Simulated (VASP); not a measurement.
Set up this calculation in VASP 6.6.1, as the native input.

| Property | Result |
| --- | --- |
| Task | density of states |
| Functional | PBE |
| Potentials or basis | VASP PAW PBE potentials, release 64 (Mn_pv, O) |
| Cutoff | 520 eV |
| k mesh | 14 × 14 × 14 |
| Occupations | gaussian, width 0.05 eV |
| Spin | no spin polarisation |
| Dipole correction | no |
| k mesh for the DOS | 21 × 21 × 21 |
| Occupations for the DOS | tetrahedron |
| Further INCAR settings | ALGO = Normal; EDIFF = 1e-06 |

Crystal: MnO (Manganosite).

```
Mn O
1.0
     0.00000    2.05110    2.05110
     2.05110    0.00000    2.05110
     2.05110    2.05110    0.00000
Mn O
1 1
Direct
  0.00000 0.00000 0.00000
  0.50000 0.50000 0.50000
```

The input as run:

POSCAR

```
MnO
1.0
    0.0000000000      2.0511003835      2.0511003835
    2.0511003835      0.0000000000      2.0511003835
    2.0511003835      2.0511003835      0.0000000000
Mn O
1 1
Direct
    0.0000000000      0.0000000000      0.0000000000
    0.5000000000      0.5000000000      0.5000000000
```

INCAR.step1

```
ALGO = Normal
EDIFF = 1E-6
ENCUT = 520
GGA = PE
ISIF = 2
ISMEAR = 0
LASPH = T
LCHARG = T
LMAXMIX = 4
LREAL = F
LWAVE = F
NBANDS = 16
NELM = 60
PREC = Accurate
SIGMA = 0.05
```

KPOINTS.step1

```
k-points
0
Gamma
  14 14 14
```

INCAR.step2

```
ALGO = Normal
EDIFF = 1E-6
ENCUT = 520
GGA = PE
ICHARG = 11
ISIF = 2
ISMEAR = -5
LASPH = T
LCHARG = F
LMAXMIX = 4
LORBIT = 11
LREAL = F
LWAVE = F
NEDOS = 2001
NELM = 60
PREC = Accurate
SIGMA = 0.05
```

KPOINTS.step2

```
k-points
0
Gamma
  21 21 21
```

Potentials or basis: VASP PAW PBE potentials, release 64 (Mn_pv, O).

The run is started by

```console
$ cat potpaw_PBE.64/Mn_pv/POTCAR potpaw_PBE.64/O/POTCAR > POTCAR
$ cp INCAR.step1 INCAR
$ cp KPOINTS.step1 KPOINTS
$ mpirun -np 1 vasp_std > vasp.out
$ cp INCAR.step2 INCAR
$ cp KPOINTS.step2 KPOINTS
$ mpirun -np 1 vasp_std > vasp.out
```

Results of the run:

```json
{
  "Valence electrons inside the program's atomic spheres": "Mn 11.73; O 5.03"
}
```

Caveat: an odd number of electrons without spin polarisation forces a metal; a magnetic or distorted state may lie lower; the run has no spin polarisation; semilocal functionals often make such compounds metallic where correlation or magnetic order opens a gap, which also shifts bond lengths.

Run time: 45 s on 1 thread of Intel(R) Xeon(R) Platinum 8559C (Emerald Rapids), on a shared host, peak memory 0.18 GiB.
